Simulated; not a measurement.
Relaxing Ti₃AlC₂

These are results of DFT r2SCAN, scalar-relativistic, plane waves, PAW, not measurements. (500 eV cutoff, 12×12×2 k-mesh, Gaussian smearing of 0.10 eV, no spin polarisation)

What was changed: uniaxial strain along a, with b, c and atoms relaxed: -2.0 %.

Command:

```bash
dft run input.yaml --threads 2 --pin off --max-ram 5120MiB --backend cpu --events-out ev --progress --plain --runs-dir out
```

Input:

```yaml
crystal:
  lattice:
    - [3.0076896969, 0.0, 0.0]
    - [-1.5038448484, 2.6711830231, 0.0]
    - [0.0, 0.0, 18.7248469487]
  atoms:
    - { symbol: Ti, position: [0.0, 0.0, 0.0] }
    - { symbol: Ti, position: [0.0, 0.0, 0.5] }
    - { symbol: Ti, position: [0.3337044841, 0.6674566116, 0.1271709772] }
    - { symbol: Ti, position: [0.6662955159, 0.3325433884, 0.6271709772] }
    - { symbol: Ti, position: [0.3337044841, 0.6674566116, 0.3728290228] }
    - { symbol: Ti, position: [0.6662955159, 0.3325433884, 0.8728290228] }
    - { symbol: Al, position: [0.002065127, 0.0043511469, 0.25] }
    - { symbol: Al, position: [-0.002065127, -0.0043511469, 0.75] }
    - { symbol: C, position: [0.3333934469, 0.6667876362, 0.5693821023] }
    - { symbol: C, position: [0.6666065531, 0.3332123638, 0.0693821023] }
    - { symbol: C, position: [0.3333934469, 0.6667876362, 0.9306178977] }
    - { symbol: C, position: [0.6666065531, 0.3332123638, 0.4306178977] }
basis:
  ecutwfc: 500
kpoints:
  mp_grid: { grid: [12, 12, 2] }
hamiltonian:
  xc: r2scan
scf:
  occupations: { method: gaussian, width: 0.1 }
output:
  forces: true
  stress: true
  eigenvalues: true
relax:
  adjacent_minimum: "off"
  f_tol: 0.008
  max_steps: 40
  cell: { stress_tol: 0.015, fix: [a, angles] }
```

F is the free energy. Steps run on the plane waves of an earlier cell, but the last one, and at times one on the way, on a freshly chosen basis, so a repeated geometry can differ a little in energy. The held parts of the cell keep their stress, so P needn't end at zero.

Steps:

```csv
step,F − F(1) (eV),largest force component (eV/Å),V (Å³/atom),P (GPa)
1,0.0000,0.030,12.536,2.00
2,-0.0008,0.029,12.487,2.60
3,-0.0013,0.012,12.506,2.43
4,-0.0013,0.001,12.505,2.42
5,-0.0012,0.001,12.505,2.42
```

Relaxed structure:

```cif
data_structure
_symmetry_space_group_name_H-M 'P 1'
_symmetry_Int_Tables_number 1
_cell_length_a 3.0077
_cell_length_b 3.0620
_cell_length_c 18.6995
_cell_angle_alpha 90.000
_cell_angle_beta 90.000
_cell_angle_gamma 119.379
_cell_volume 150.06
loop_
_atom_site_label
_atom_site_type_symbol
_atom_site_fract_x
_atom_site_fract_y
_atom_site_fract_z
_atom_site_occupancy
Ti1 Ti 0.00000 0.00000 0.00000 1
Ti2 Ti 0.00000 0.00000 0.50000 1
Ti3 Ti 0.33413 0.66838 0.12725 1
Ti4 Ti 0.66587 0.33162 0.62725 1
Ti5 Ti 0.33413 0.66838 0.37275 1
Ti6 Ti 0.66587 0.33162 0.87275 1
Al1 Al 0.00421 0.00888 0.25000 1
Al2 Al 0.99579 0.99112 0.75000 1
C1 C 0.33342 0.66685 0.56934 1
C2 C 0.66658 0.33315 0.06934 1
C3 C 0.33342 0.66685 0.93066 1
C4 C 0.66658 0.33315 0.43066 1
```

It takes space group Cmcm (No. 63, orthorhombic). The conventional cell has a = 3.008 Å, b = 5.336 Å, c = 18.699 Å, α = 90.00°, β = 90.00°, γ = 90.00°. Around Ti (site symmetry 2/m) lie 6 C at 2.18 to 2.20 Å. Ti (site symmetry m) has 3 C at 2.06 to 2.08 Å as nearest neighbours. Al (site symmetry m2m) has 6 Ti at 2.89 Å and 6 Al at 3.01 to 3.06 Å as nearest neighbours. C (site symmetry m) is surrounded by 6 Ti at 2.06 to 2.20 Å.

The run converged. Time: 2.6 min on 2 threads of Intel(R) Xeon(R) 6975P-C (Granite Rapids), on a shared host, peak memory 1.6 GiB.